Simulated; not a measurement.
The system is CuO (Tenorite).

```
Cu O
1.0
     2.34185   -1.71130    0.00000
     2.34185    1.71130    0.00000
    -0.85003    0.00000    5.05787
Cu O
2 2
Cartesian
  0.7459 -0.8557 2.5289
  1.1709 0.8557 0.0000
  1.7043 0.2793 3.7934
  2.1293 -0.2793 1.2645
```

```yaml
Program: an electronic-structure code
Task: relaxation of cell and atoms
Functional: r2SCAN
Potentials_or_basis: built-in PAW
Cutoff: "500 eV (not typed: the program's choice for these potentials)"
k_mesh: 10 × 10 × 5
Occupations: fermi-dirac, width 0.05 eV
Spin: no spin polarisation
Hubbard_terms: Cu d U = 5 eV
```

At the start: volume 10.13 Å³/atom.

How do energy, volume and symmetry change on relaxing?

It ends after 16 steps and the volume is 10.88 Å³/atom (+7.4 %); space group C2/c (No. 15, to 0.05 Å).

Step by step:
| step | energy change (eV) | largest force (eV/Å) | volume (Å³) |
| --- | --- | --- | --- |
| 1 | 0.0000 | 0.1637 | 40.54 |
| 2 | -0.0068 | 0.1427 | 40.90 |
| 3 | -0.0204 | 0.0610 | 41.69 |
| 4 | -0.0257 | 0.0142 | 42.42 |
| 5 | -0.0321 | 0.0076 | 42.67 |
| 6 | -0.0341 | 0.0010 | 42.93 |
| 7 | -0.0344 | 0.0012 | 43.05 |
| 8 | -0.0344 | 0.0014 | 43.12 |
| 9 | -0.0344 | 0.0007 | 43.11 |
| 10 | -0.0404 | 0.0009 | 43.11 |
| 11 | -0.0417 | 0.0026 | 43.29 |
| 12 | -0.0428 | 0.0394 | 43.48 |
| 13 | -0.0431 | 0.0013 | 43.52 |
| 14 | -0.0431 | 0.0003 | 43.55 |
| 15 | -0.0431 | 0.0006 | 43.54 |
| 16 | -0.0438 | 0.0007 | 43.54 |

Final structure:
```
CELL_PARAMETERS angstrom
2.06916 -2.03859 0.14204
2.06916 2.03859 0.14204
-0.44427 0.00000 5.13019
ATOMIC_POSITIONS crystal
Cu 0.50000 0.00000 0.50000
Cu 0.00000 0.50000 0.00000
O 0.49453 0.50547 0.75000
O 0.50547 0.49453 0.25000
```

Caveat: the plane-wave basis is chosen anew once the cell has moved, so the energies of steps on either side of that aren't comparable; the run has no spin polarisation; U without spin polarisation on a metal has little footing; the PAW data sets come from PBE, with cores solved anew for the run's functional, which leaves a small shift of forces and pressure.

Timing: the r2SCAN+U cell relaxation behind this (4 atoms in its input) took 3.7 min on 2 threads of Arm Neoverse V2, with a peak memory of 0.69 GiB. Launch command: `dft run input.yaml --threads 2 --pin off --max-ram 5632MiB --backend cpu --events-out ev --progress --plain --runs-dir out`. The host was shared, and the program was a development build.
